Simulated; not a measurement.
# TiPd (P4/mmm): convergence with wavefunction cutoff

Aim: find how far wavefunction cutoff must go before the results for TiPd settle, at r2SCAN. This setting moves, with any that are tied to it; all else stays.

Program: an electronic-structure code. These are calculated values, not measurements. Logs are shortened: lines on timing, memory, paths and dates and some standing lists are left out, and cuts for length are marked.

## (1) Starting point

Symmetry: P4/mmm, No. 123, tetragonal system. Conventional cell: a = 2.815 Å, b = 2.815 Å, c = 3.866 Å, α = 90.00°, β = 90.00°, γ = 90.00°. Pd (site symmetry 4/mmm) is surrounded by 8 Ti at 2.77 Å and 4 Pd at 2.81 Å. Around Ti (site symmetry 4/mmm) lie 8 Pd at 2.77 Å and 4 Ti at 2.81 Å.

The cell comes from a database or a generator and needn't be the stable form of this composition.

## (2) With wavefunction cutoff 400 eV

The input, input.yaml:

```yaml
crystal:
  lattice:
    - [2.81470904, 0.0, 0.0]
    - [0.0, 2.81470904, 0.0]
    - [0.0, 0.0, 3.86576424]
  atoms:
    - { symbol: Pd, position: [0.5, 0.5, 0.5] }
    - { symbol: Ti, position: [0.0, 0.0, 0.0] }
hamiltonian:
  xc: r2scan
  pseudopotentials: { kind: nc_fr, accuracy: standard }
magnetization:
  noncollinear: true
  spin_orbit: true
kpoints:
  mp_grid: { grid: [8, 8, 6] }
scf:
  occupations: { method: gaussian, width: 0.05 }
output:
  forces: true
  stress: true
  eigenvalues: true
basis:
  ecutwfc: "400 eV"
```

Potentials or basis: PseudoDojo standard (PBE files).

Started as:

```console
dft run input.yaml --threads 2 --pin off --max-ram 5632MiB --backend cpu --events-out ev --progress --plain --runs-dir out
```

Standard output:

```text
Warning: basis.ecutwfc = 400 eV is below the records' recommended 1142.878222 eV, and the density's cutoff is lower with it unless basis.ecutrho_ratio is high enough to keep the records' density cutoff: compare with a run at a higher cutoff
Warning: hamiltonian.xc reads the kinetic-energy density τ on the library's norm-conserving files, and those of Pd, Ti were made for PBE. This build holds files of Pd, Ti that were made for r²SCAN, which a deck under this functional can read where it names no table (hamiltonian.pseudopotentials.accuracy or source), types no xc_functional and has no exact exchange, max_exx_coeff or level of output.embedding that keeps them out. To compare such runs, type hamiltonian.pseudopotentials: {kind: paw, frozen_core: stored} on both or, where PAW refuses one, {kind: nc, accuracy: standard}
Warning: RAYON_NUM_THREADS=2 ignored (pool sized by the plan → 2); use --threads N
Engine: dft, aarch64-unknown-linux-gnu
Pseudopotentials: kind: nc_fr
Pseudopotential: Pd, nc_fr, valence charge 18, recommended cutoff 1115.666836 eV (normal), Pd.nc_fr.paw (PseudoDojo's, or run here from an input of PseudoDojo's; its table is named by hamiltonian.pseudopotentials.accuracy)
Pseudopotential: Ti, nc_fr, valence charge 12, recommended cutoff 1142.878222 eV (normal), Ti.nc_fr.paw (PseudoDojo's, or run here from an input of PseudoDojo's; its table is named by hamiltonian.pseudopotentials.accuracy)
Functional definition: r2SCAN
  parameter k0 = 0.174
  parameter k1 = 0.065
  parameter a1 = 4.9479
  exchange = r2scan_x(k0 = k0, k1 = k1, a1 = a1)
  correlation = r2scan_c
non-collinear run that drives no moment, with spin-orbit: no starting moment large enough to seed its density (crystal.atoms[].spin), no starting occupations that ask for one, no magnetisation constraint and no magnetic field, so the semilocal B_xc is pinned to zero
Crystal: 2 atoms, lattice volume = 30.627 Å³
Basis set: ecut = 400 eV, 553 PW (Γ), exchange–correlation on 80×80×108 points (64 copies of the dense FFT grid, shifted against one another)
Bands: 38, of which v1, the nominal top of the filled ones, is band 30 counted from 1 (29 counted from 0)
Symmetry: 16 space group operations + 16 with time reversal
Magnetic group: BNS 123.340 (UNI 1000), of the structure as read, at distance tolerance 3.1e-5 Å
k-points: 60 of 384
Projection manifold: j_resolved (fully-relativistic pseudo-atomic orbitals)
Non-local potential: Pd, projectors of the file, l = 0: 2, l = 1: 4, l = 2: 4
Non-local potential: Ti, projectors of the file, l = 0: 2, l = 1: 4, l = 2: 4
Initial density: superposition of atomic densities (chi_scale 0.1, normalization cell, long waves kept (reshape's long-wave potential 0.00 eV rms))
Initial wavefunctions: pseudopotential atomic-orbital guess
Functional: x = r2scan, c = r2scan; τ floored in thin density (d = 2e-4 eV/Å³)
SCF iter   1: F=—  HF=-5325.404244 eV  |F-HF|=—  |Δ(HF+E_count)|=         —  Δρ=5.24e-1  dr2=1.25e2  dr2_τ=2.85e1  dr2_m=0.00e0 (ungated)  ethr=3.10e-3  |M|=0.00e0 ∫|m|=0.00e0 μB  |m|>n=0.0e0 m-floor=0.0e0 τ_xc=0.0e0  β_m=0.30  ⟨swp⟩=11.7  Hψ=7399  notcnv=0  defer=4
preconditioner: auto → none  [metal: Δε(μ)=0.044 eV  Ē_g=5.546 eV  σ=0.050 eV  W_gap=0.42  n_scr=6 (ndim 8)  ℏωp=25.1 eV  f_vac=0.000  D(μ)=1.42/eV (n_scr^D=14)  sad-step TF]
SCF iter   2: F=—  HF=-5310.603808 eV  |F-HF|=—  |Δ(HF+E_count)|=    1.48e1  Δρ=1.63e-1  dr2=5.61e0  dr2_τ=6.96e0  dr2_m=0.00e0 (ungated)  ethr=3.10e-3  |M|=0.00e0 ∫|m|=0.00e0 μB  |m|>n=0.0e0 m-floor=0.0e0 τ_xc=0.0e0  β_m=0.33  ⟨swp⟩=4.1  Hψ=3192  notcnv=0  defer=188
SCF iter   3: F=—  HF=-5309.724289 eV  |F-HF|=—  |Δ(HF+E_count)|=   8.80e-1  Δρ=8.13e-2  dr2=1.68e0  dr2_τ=3.29e-1  dr2_m=0.00e0 (ungated)  ethr=3.10e-3  |M|=0.00e0 ∫|m|=0.00e0 μB  |m|>n=0.0e0 m-floor=0.0e0 τ_xc=0.0e0  β_m=0.38  ⟨swp⟩=3.1  Hψ=2763  notcnv=0  defer=166
SCF iter   4: F=—  HF=-5309.648843 eV  |F-HF|=—  |Δ(HF+E_count)|=   7.54e-2  Δρ=2.92e-2  dr2=8.40e-2  dr2_τ=4.69e-2  dr2_m=0.00e0 (ungated)  ethr=3.10e-3  |M|=0.00e0 ∫|m|=0.00e0 μB  |m|>n=0.0e0 m-floor=0.0e0 τ_xc=0.0e0  β_m=0.58  ⟨swp⟩=3.6  Hψ=2465  notcnv=0  defer=166
SCF iter   5: F=—  HF=-5309.705028 eV  |F-HF|=—  |Δ(HF+E_count)|=   5.62e-2  Δρ=9.47e-3  dr2=1.91e-2  dr2_τ=4.86e-3  dr2_m=0.00e0 (ungated)  ethr=2.80e-4  |M|=0.00e0 ∫|m|=0.00e0 μB  |m|>n=0.0e0 m-floor=0.0e0 τ_xc=0.0e0  β_m=0.68  ⟨swp⟩=3.0  Hψ=2236  notcnv=0  defer=176
SCF iter   6: F=—  HF=-5309.705768 eV  |F-HF|=—  |Δ(HF+E_count)|=   7.40e-4  Δρ=1.68e-3  dr2=6.59e-4  dr2_τ=6.47e-5  dr2_m=0.00e0 (ungated)  ethr=6.38e-5  |M|=0.00e0 ∫|m|=0.00e0 μB  |m|>n=0.0e0 m-floor=0.0e0 τ_xc=0.0e0  β_m=0.62  ⟨swp⟩=2.6  Hψ=1965  notcnv=0  defer=174
SCF iter   7: F=—  HF=-5309.705735 eV  |F-HF|=—  |Δ(HF+E_count)|=   3.30e-5  Δρ=9.42e-4  dr2=8.35e-5  dr2_τ=5.75e-6  dr2_m=0.00e0 (ungated)  ethr=2.20e-6  |M|=0.00e0 ∫|m|=0.00e0 μB  |m|>n=0.0e0 m-floor=0.0e0 τ_xc=0.0e0  β_m=0.81  ⟨swp⟩=2.6  Hψ=1797  notcnv=0  defer=174
SCF iter   8: F=—  HF=-5309.705751 eV  |F-HF|=—  |Δ(HF+E_count)|=   1.59e-5  Δρ=1.53e-4  dr2=2.92e-6  dr2_τ=9.19e-7  dr2_m=0.00e0 (ungated)  ethr=2.78e-7  |M|=0.00e0 ∫|m|=0.00e0 μB  |m|>n=0.0e0 m-floor=0.0e0 τ_xc=0.0e0  β_m=0.83  ⟨swp⟩=2.5  Hψ=2028  notcnv=0  defer=174
SCF iter   9: F=-5309.705750 eV  HF=-5309.705750 eV  |F-HF|=2.66e-8  |Δ(HF+E_count)|=   1.06e-6  Δρ=2.13e-5  dr2=8.15e-8  dr2_τ=1.04e-8  dr2_m=0.00e0 (ungated)  ethr=3.33e-10  |M|=0.00e0 ∫|m|=0.00e0 μB  |m|>n=0.0e0 m-floor=0.0e0 τ_xc=0.0e0  ⟨swp⟩=13.0  Hψ=8071  notcnv=0
SCF 1 converged in 9 iterations: F = -5309.705750 eV  dr2 = 8.15e-8
SCF converged after 9 iterations
Magnetization: |M| = 0.0000 μB,  M = (+0.0000, +0.0000, +0.0000) μB
Absolute magnetization: 0.0000 μB (∫|m|)
  site 0: m = (+0.0000, +0.0000, +0.0000) μB, |m| = 0.0000 μB  (R = 1.14 Å)
  site 1: m = (+0.0000, +0.0000, +0.0000) μB, |m| = 0.0000 μB  (R = 1.14 Å)
Free energy (F): -5309.705750 eV
Harris-Foulkes:  -5309.705750 eV  (|F-HF|=2.66e-8)
Internal energy: -5309.703668 eV  (E = F + TS)
E sigma→0 (E₀):  -5309.704709 eV
Entropy (-TS):   -0.002082 eV (-1.041 meV/atom)
Fermi energy:    18.736678 eV
--- Per-component energies (eV) ---
  E_band       = -371.888426
  E_kinetic    = 1771.718405
  E_local      = -3517.223316  (includes V_loc(G=0)·N_el)
  E_nonlocal   = 102.820275
  E_hartree    = 1020.614099
  E_xc         = -843.486128
  E_vxc        = -826.707440  (∫ρ·V_xc dr)
  E_vtau       = 56.275147  (kinetic-family band-sum trace: ∫τ·v_τ [+ j·A + Jᵃ·Aᵃ] dr)
  E_ewald      = -3844.147002
  E_smearing   = -0.002082  (= −TS)
  E_closure    = 0.000000  (closes the sum)
  Σ components = -5309.705750   (vs F -5309.705750, Δ=0.00e0)
--- Forces (eV/Å), atoms counted from 1 ---
  atom   1  Pd     0.00000000     0.00000000     0.00000000
  atom   2  Ti    -0.00000000     0.00000000     0.00000000
  max |Σ_I F_I| component: 2.47e-32 eV/Å
--- Stress (GPa, compression-positive) ---
        0.034506       0.000000       0.000000
        0.000000       0.034506       0.000000
        0.000000       0.000000      -4.171708
  P = ⅓ Tr σ = -1.3676 GPa (-13.676 kbar)
--- Band table (eV; the first three rows and the last of 60) ---
  k-point 0: bands = ["-71.9244", "-71.9244", "-43.9763", "-43.9763", "-41.2827", "-41.2827", "-36.7076", "-36.7076", "-36.6561", "-36.6561", "-20.0094", "-20.0094", "-19.4006", "-19.4006", "-19.2820", "-19.2820", "10.2713", "10.2713", "12.4733", "12.4733", "12.5002", "12.5002", "15.3790", "15.3790", "15.4979", "15.4979", "16.2636", "16.2636", "18.4614", "18.4614", "20.0974", "20.0974", "20.6419", "20.6419", "23.2638", "23.2638", "23.2953", "23.2953"]
  k-point 1: bands = ["-71.9846", "-71.9846", "-44.0210", "-44.0210", "-41.2999", "-41.2999", "-36.7200", "-36.7200", "-36.6606", "-36.6606", "-20.0394", "-20.0394", "-19.4293", "-19.4293", "-19.2938", "-19.2938", "10.6005", "10.6005", "12.6427", "12.6427", "12.7581", "12.7581", "15.3199", "15.3199", "15.4446", "15.4446", "16.1731", "16.1731", "18.2872", "18.2872", "18.5721", "18.5721", "20.6911", "20.6911", "22.5223", "22.5223", "22.5676", "22.5676"]
  k-point 2: bands = ["-72.1008", "-72.1008", "-44.1125", "-44.1125", "-41.3270", "-41.3270", "-36.7344", "-36.7344", "-36.6726", "-36.6726", "-20.0890", "-20.0890", "-19.4752", "-19.4752", "-19.3283", "-19.3283", "11.4227", "11.4227", "12.7181", "12.7181", "13.0352", "13.0352", "15.1655", "15.1655", "15.3104", "15.3104", "16.1534", "16.1534", "16.4491", "16.4491", "17.6485", "17.6485", "20.3981", "20.3981", "21.6651", "21.6651", "21.7127", "21.7127"]
  k-point 59: bands = ["-71.9387", "-71.9387", "-43.8981", "-43.8981", "-41.3678", "-41.3678", "-36.7977", "-36.7977", "-36.7641", "-36.7641", "-20.2299", "-20.2299", "-19.6282", "-19.6282", "-19.5421", "-19.5421", "12.7393", "12.7393", "13.5004", "13.5004", "13.6202", "13.6202", "15.8391", "15.8391", "16.0987", "16.0987", "17.2805", "17.2805", "17.4219", "17.4219", "17.7158", "17.7158", "21.9376", "21.9376", "24.6937", "24.6937", "26.5703", "26.5703"]
```

Run time: 9.3 s. Hardware: 2 threads of Arm Neoverse V2, shared host; peak memory 0.36 GiB.

Results:

```yaml
Free_energy: -5309.7057 eV
Pressure: -1.4 GPa
Band_gap_on_the_k_mesh: none (metal or under the smearing width)
```

## (3) With wavefunction cutoff 500 eV

input.yaml, as its differences from that of step 2:

```diff
@@ -23,2 +23,2 @@
 basis:
-  ecutwfc: "400 eV"
+  ecutwfc: "500 eV"
```

Potentials or basis: PseudoDojo standard (PBE files).

Started as:

```console
dft run input.yaml --threads 2 --pin off --max-ram 5632MiB --backend cpu --events-out ev --progress --plain --runs-dir out
```

It took 14 s on 2 threads of Arm Neoverse V2, shared host; peak memory 0.42 GiB.

What came out:

```yaml
Free_energy: -5329.7789 eV
Pressure: -1.2 GPa
Band_gap_on_the_k_mesh: none (metal or under the smearing width)
```

## (4) With wavefunction cutoff 600 eV

input.yaml, as its differences from that of step 3:

```diff
@@ -23,2 +23,2 @@
 basis:
-  ecutwfc: "500 eV"
+  ecutwfc: "600 eV"
```

Started as:

```console
dft run input.yaml --threads 2 --pin off --max-ram 5632MiB --backend cpu --events-out ev --progress --plain --runs-dir out
```

Wall time 16 s (2 threads of Arm Neoverse V2, shared host); peak memory 0.46 GiB.

What came out:

| Property | Result |
| --- | --- |
| Free energy | -5338.3923 eV |
| Pressure | -2.9 GPa |
| Band gap on the k mesh | none (metal or under the smearing width) |

## (5) With wavefunction cutoff 700 eV

input.yaml, as its differences from that of step 4:

```diff
@@ -23,2 +23,2 @@
 basis:
-  ecutwfc: "600 eV"
+  ecutwfc: "700 eV"
```

Started as:

```console
dft run input.yaml --threads 2 --pin off --max-ram 5632MiB --backend cpu --events-out ev --progress --plain --runs-dir out
```

Run time: 25 s. Hardware: 2 threads of Arm Neoverse V2, shared host; peak memory 0.51 GiB.

What came out:

```
Free energy            : -5341.5619 eV
Pressure               : -1.3 GPa
Band gap on the k mesh : none (metal or under the smearing width)
```

## (6) With wavefunction cutoff 850 eV

input.yaml, as its differences from that of step 5:

```diff
@@ -23,2 +23,2 @@
 basis:
-  ecutwfc: "700 eV"
+  ecutwfc: "850 eV"
```

Potentials or basis: PseudoDojo standard (PBE files).

Started as:

```console
dft run input.yaml --threads 2 --pin off --max-ram 5632MiB --backend cpu --events-out ev --progress --plain --runs-dir out
```

Run time: 35 s. Hardware: 2 threads of Arm Neoverse V2, shared host; peak memory 0.59 GiB.

Results (log left out):

| Quantity | Value |
| --- | --- |
| Free energy | -5342.9352 eV |
| Pressure | -1.3 GPa |
| Band gap on the k mesh | none (metal or under the smearing width) |

## (7) With wavefunction cutoff 1000 eV

input.yaml, as its differences from that of step 6:

```diff
@@ -23,2 +23,2 @@
 basis:
-  ecutwfc: "850 eV"
+  ecutwfc: "1000 eV"
```

Started as:

```console
dft run input.yaml --threads 2 --pin off --max-ram 5632MiB --backend cpu --events-out ev --progress --plain --runs-dir out
```

Run time: 32 s. Hardware: 2 threads of Arm Neoverse V2, shared host; peak memory 0.69 GiB.

It converged, with:

```
Free energy            : -5343.1130 eV
Pressure               : -1.1 GPa
Band gap on the k mesh : none (metal or under the smearing width)
```

## (8) With wavefunction cutoff 1200 eV

input.yaml, as its differences from that of step 7:

```diff
@@ -23,2 +23,2 @@
 basis:
-  ecutwfc: "1000 eV"
+  ecutwfc: "1200 eV"
```

Started as:

```console
dft run input.yaml --threads 2 --pin off --max-ram 5632MiB --backend cpu --events-out ev --progress --plain --runs-dir out
```

It took 46 s on 2 threads of Arm Neoverse V2, shared host; peak memory 0.82 GiB.

Results (log left out):

* Free energy: -5343.1240 eV
* Pressure: -1.1 GPa
* Band gap on the k mesh: none (metal or under the smearing width)

## (9) With wavefunction cutoff 1400 eV

input.yaml, as its differences from that of step 8:

```diff
@@ -23,2 +23,2 @@
 basis:
-  ecutwfc: "1200 eV"
+  ecutwfc: "1400 eV"
```

Potentials or basis: PseudoDojo standard (PBE files).

Started as:

```console
dft run input.yaml --threads 2 --pin off --max-ram 5632MiB --backend cpu --events-out ev --progress --plain --runs-dir out
```

Run time: 57 s. Hardware: 2 threads of Arm Neoverse V2, shared host; peak memory 0.98 GiB.

Results (log left out):

```yaml
Free_energy: -5343.1251 eV
Pressure: -1.1 GPa
Band_gap_on_the_k_mesh: none (metal or under the smearing width)
```

## (10) With wavefunction cutoff 1700 eV

input.yaml, as its differences from that of step 9:

```diff
@@ -23,2 +23,2 @@
 basis:
-  ecutwfc: "1400 eV"
+  ecutwfc: "1700 eV"
```

Started as:

```console
dft run input.yaml --threads 2 --pin off --max-ram 5632MiB --backend cpu --events-out ev --progress --plain --runs-dir out
```

It took 79 s on 2 threads of Arm Neoverse V2, shared host; peak memory 1.2 GiB.

It converged, with:

```yaml
Free_energy: -5343.1258 eV
Pressure: -1.1 GPa
Band_gap_on_the_k_mesh: none (metal or under the smearing width)
```

## (11) The series at a glance

```csv
wavefunction cutoff,"energy less the tightest run, at zero smearing (meV/atom)",pressure (GPa),SCF cycles,CPU time (s),peak memory (GiB)
400 eV,16709.73,-1.37,9,18,0.36
500 eV,6673.49,-1.19,9,28,0.42
600 eV,2366.69,-2.88,10,32,0.46
700 eV,781.93,-1.29,12,50,0.51
850 eV,95.33,-1.33,12,69,0.59
1000 eV,6.43,-1.13,12,63,0.69
1200 eV,0.94,-1.13,13,91,0.82
1400 eV,0.39,-1.13,13,110,0.98
1700 eV,0.00,-1.13,13,160,1.2
```

Against the tightest run, the energy stays within 1 meV/atom from 1200 eV on; the pressure stays within 0.1 GPa from 1000 eV on. The tightest run that finished is the yardstick and may itself not be fully converged.

Caveats: the meta-GGA runs on potentials made for a GGA; the potentials were made for another functional, which shifts forces and pressure.
